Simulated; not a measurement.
A crystal relaxed with r2SCAN+rVV10 in a PAW code has space group R-3m:H (No. 166) and a = 3.603 Å, c = 29.343 Å.

```tsv
atom	site	x	y	z
Hf	6c	0.3333	0.6667	0.8773
Xx	6c	0.6667	0.3333	0.7221
N	6c	0.3333	0.6667	0.8040
```

With r2SCAN the valence top lies at Γ and the conduction bottom at k = (-0.073, 0.253, -0.406), 2.13 eV higher; the smallest vertical gap, at k = (-0.073, 0.253, -0.406), is 2.76 eV. With HSE06 the valence top lies at Γ and the conduction bottom at k = (-0.073, 0.253, -0.406), 2.79 eV higher; the smallest vertical gap, at k = (-0.073, 0.253, -0.406), is 3.49 eV. Meshes: r2SCAN 8×8×8, HSE06 6×6×6.

**Question.** Which element is Xx?
A. H
B. F
C. Br
D. Cl

**Answer.** C. Xx is Br: HfNBr (R-3m) from a database of computed structures. Hf has 4 N at 2.12–2.15 Å and 3 Br at 2.87 Å; Br has 3 Hf at 2.87 Å; N has 4 Hf at 2.12–2.15 Å.

The values are computed, spin-unpolarised, and not measurements.

Spin-orbit coupling is left out, which matters wherever the heavy atoms make up the band edges.

Where an edge lies off the special points, it is a point of the mesh or the k point where a search put PBE's edge or least direct gap, reused for the other functionals, whose own edges may lie a little apart.

Coordinates of k points refer to the reciprocal vectors of the primitive cell of the runs.

Timing: 7 timed runs behind this (inputs of 6 atoms) took 5.6 s to 5.5 min of wall time each (median 42 s), on 4 threads of Arm Neoverse V2. Of these: PBE band structure, 7.6 s; r2SCAN single point, 11 s; r2SCAN+rVV10 relaxation, 58 s; HSE06 single point, 5.4 min. This isn't a like-for-like benchmark. The hosts were shared, so the times are rough. The program was a development build.
